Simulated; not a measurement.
The cell is COD entry 9008846, as deposited and not checked against the literature; nothing was relaxed.

GaP: DFT, PBE, PAW with the program's default frozen-core files, scalar-relativistic.

```yaml
crystal:
  lattice:
    - [0.0, 2.72525, 2.72525]
    - [2.72525, 0.0, 2.72525]
    - [2.72525, 2.72525, 0.0]
  atoms:
    - { symbol: Ga, position: [0.0, 0.0, 0.0] }
    - { symbol: P, position: [0.75, 0.75, 0.75] }
kpoints:
  mp_grid: { grid: [10, 10, 10] }
  band_path:
    path:
      - [0.0, 0.0, 0.0]
      - [-0.5, -0.5, 0.0]
      - [-0.375, -0.375, 0.25]
      - [-0.375, 0.0, 0.375]
      - [0.0, 0.0, 0.0]
      - [0.0, 0.0, 0.5]
      - [-0.5, -0.25, 0.25]
      - [-0.5, -0.5, 0.0]
    npoints: 8
scf:
  occupations: { method: fermi_dirac, width: 0.05 }
hamiltonian:
  xc: pbe
  pseudopotentials: { kind: paw }
output:
  forces: true
  stress: true
  eigenvalues: true
  efg: { contact_densities: true }
  populations: true
  bader: true
  dos: { projected: true, de: 0.2, e_range: [-14, 8] }
```

Output:

```
Engine: dft
Pseudopotentials: kind: paw
Pseudopotential: Ga, paw, valence charge 13, recommended cutoff 420 eV (normal)
Pseudopotential: P, paw, valence charge 5, recommended cutoff 420 eV (normal)
Functional definition: PBE
  parameter kappa = 0.804
  parameter beta = 0.06672455060314922
  exchange = pbe_x(kappa = kappa, mu = beta*pi^2/3)
  correlation = pbe_c(beta = beta)
Crystal: 2 atoms, lattice volume = 40.481 Å³
Basis set: ecut = 420 eV, 749 PW (Γ), exchange–correlation on 54×54×54 points (8 copies of the dense FFT grid, shifted against one another)
Bands: 13, of which v1, the nominal top of the filled ones, is band 9 counted from 1 (8 counted from 0)
Symmetry: 24 space group operations
Space group: F-43m (ITA 216), of the structure as read, at distance tolerance 3.4e-5 Å
k-points: 47 of 1000 (time reversal used)
Non-local potential: Ga, projectors of the file, l = 0: 2, l = 1: 2, l = 2: 3, l = 3: 1
Non-local potential: P, projectors of the file, l = 0: 2, l = 1: 2, l = 2: 2
PAW form: soft (Blöchl's): semilocal exchange-correlation on the pseudo side does not see the compensation charge
PAW one-centre angular grid: Ga, 590 points (default); XC on 64 Gauss nodes
PAW one-centre angular grid: P, 110 points (default); XC on 64 Gauss nodes
Initial density: superposition of atomic densities (neutral atoms: chi_scale 0, normalization atom), corrected by the library's trained network
Initial wavefunctions: pseudopotential atomic-orbital guess
Functional: x = pbe(κ = 0.804, μ = 0.2195149727645171), c = pbe(β = 0.06672455060314922)
SCF iter   1: F=—  HF=-4539.550944 eV  |F-HF|=—  |Δ(HF+E_count)|=         —  Δρ=1.61e-3  dr2=1.45e-3  ethr=1.77e-3  ⟨swp⟩=6.1  Hψ=4018  notcnv=0
preconditioner: auto → none  [insulator: Δε(μ)=1.593 eV  Ē_g=15.511 eV  σ=0.050 eV  W_gap=1.00  n_scr=14 (ndim 8)  ℏωp=24.8 eV  f_vac=0.011  D(μ)=0.00/eV (n_scr^D=0)  ε∞_Penn≈3.5]
SCF iter   2: F=—  HF=-4539.550046 eV  |F-HF|=—  |Δ(HF+E_count)|=   8.97e-4  Δρ=1.32e-3  dr2=4.77e-4  ethr=8.03e-6  ⟨swp⟩=2.3  Hψ=1507  notcnv=0
SCF iter   3: F=—  HF=-4539.549841 eV  |F-HF|=—  |Δ(HF+E_count)|=   2.05e-4  Δρ=4.29e-4  dr2=5.74e-5  ethr=2.65e-6  ⟨swp⟩=2.0  Hψ=997  notcnv=0
SCF iter   4: F=—  HF=-4539.549886 eV  |F-HF|=—  |Δ(HF+E_count)|=   4.49e-5  Δρ=1.20e-4  dr2=4.06e-6  ethr=3.19e-7  ⟨swp⟩=2.0  Hψ=1032  notcnv=0
SCF iter   5: F=—  HF=-4539.549886 eV  |F-HF|=—  |Δ(HF+E_count)|=   7.90e-7  Δρ=3.29e-5  dr2=4.00e-7  ethr=2.26e-8  ⟨swp⟩=2.0  Hψ=1044  notcnv=0
SCF iter   6: F=-4539.549887 eV  HF=-4539.549887 eV  |F-HF|=2.61e-8  |Δ(HF+E_count)|=   4.33e-7  Δρ=9.49e-6  dr2=2.28e-8  ethr=5.56e-10  ⟨swp⟩=7.0  Hψ=3267  notcnv=0
SCF 1 converged in 6 iterations: F = -4539.549887 eV  dr2 = 2.28e-8
  greatest PAW one-centre occupation: 0.994 electrons in one spin orbital (limit 2), on the Ga atom at site 0 (counted from 0), in its partial waves of l = 2
NSCF: frozen V_eff on 57 k-points
SCF converged after 6 iterations
Free energy (F): -4539.549887 eV
Harris-Foulkes:  -4539.549887 eV  (|F-HF|=2.61e-8)
Internal energy: -4539.549887 eV  (E = F + TS)
E sigma→0 (E₀):  -4539.549887 eV
Fermi energy:    7.868501 eV
--- Per-component energies (eV) ---
  E_band       = -58.225632
  E_kinetic    = 186.305227
  E_local      = -2200.436102  (includes V_loc(G=0)·N_el)
  E_nonlocal   = 458.823564
  E_hartree    = 1017.533675
  E_xc         = -130.787836
  E_vxc        = -119.039685  (∫ρ·V_xc dr)
  E_paw        = -2558.343366  (= ΣΔE_a)
  E_vpaw       = -418.939930  (= ΣTr[D̂ρ^β])
  E_aug_tail   = -0.000104  (compensation charges beyond the density's cutoff)
  E_ewald      = -1312.644944
  E_smearing   = -0.000000  (= −TS)
  E_closure    = -0.000000  (closes the sum)
  Σ components = -4539.549887   (vs F -4539.549887, Δ=0.00e0)
--- Forces (eV/Å), atoms counted from 1 ---
  atom   1  Ga    -0.00000000     0.00000000     0.00000000
  atom   2  P      0.00000000    -0.00000000     0.00000000
  max |Σ_I F_I| component: 7.40e-17 eV/Å
--- Stress (GPa, compression-positive) ---
        2.507060      -0.000000       0.000000
        0.000000       2.507060       0.000000
       -0.000000       0.000000       2.507060
  P = ⅓ Tr σ = 2.5071 GPa (25.071 kbar)
--- PAW observables at the nuclei: V_zz in 10²¹ V/m², potentials from the cell's mean, atoms counted from 1 ---
  atom   1  Ga V_zz =    +0.000000   η = 0.0000   by run symmetry: forbidden
            electrostatic potential = -4130.242305 V   contact ρ = 187414.827231 e/Å³
  atom   2  P  V_zz =    +0.000000   η = 0.0000   by run symmetry: forbidden
            electrostatic potential = -1494.579437 V   contact ρ = 16019.256489 e/Å³
--- Band table (eV; the first three rows and the last of 47) ---
  k-point 0: bands = ["-7.4451", "-7.4451", "-7.4451", "-7.3454", "-7.3454", "-5.4074", "7.0847", "7.0847", "7.0847", "8.9134", "10.9706", "10.9706", "10.9706"]
  k-point 1: bands = ["-7.4543", "-7.4420", "-7.4420", "-7.3455", "-7.3455", "-5.2771", "5.9009", "6.9303", "6.9303", "9.4822", "11.2071", "11.2071", "11.2964"]
  k-point 2: bands = ["-7.4768", "-7.4345", "-7.4345", "-7.3450", "-7.3450", "-4.8999", "4.0929", "6.5955", "6.5955", "9.4098", "11.6651", "11.6651", "12.6243"]
  k-point 46: bands = ["-7.5468", "-7.4035", "-7.3851", "-7.3628", "-7.3348", "-2.3589", "0.5153", "3.5858", "3.7242", "11.1720", "11.3342", "13.8914", "13.9102"]
--- Löwdin populations: 2 sites ---
  site symbol       q [e]
     0     Ga     12.9501
     1      P      4.9990
  spilling = 0.002831 (of n_electrons = 18.000000)
--- Bader charges: 2 sites ---
  site symbol  charge [e]  shift [e]
     0     Ga      0.8421     0.0014
     1      P     -0.8421     0.0014
  estimated error of the sums over rays = 4.5e-4 e
```

populations.tsv:

```
# site	symbol	l	j	q
# orbitals = lowdin
# n_electrons = 18.000000
# spilling = 0.002831
0	Ga	0_4S	-	1.082020
0	Ga	1_4P	-	1.884128
0	Ga	2_3D	-	9.983903
1	P	0_3S	-	1.327360
1	P	1_3P	-	3.671623
```

bader_charges.tsv:

```
# site	symbol	x_ang	y_ang	z_ang	partial_charge_e	electrons	volume_ang3	relative_density_drop	shared_charge_e	partial_wave_shift_e
# quadrature_error_electrons = 4.5e-4
0	Ga	0.0000	0.0000	0.0000	0.84209	30.15791	15.19	-	0.84209	0.00141
1	P	4.0879	4.0879	4.0879	-0.84209	15.84209	25.29	-	-0.84209	0.00141
```

The run behind this (2 atoms in its input) needed 25 s of wall time on one thread (processor not recorded). The program was a development build.
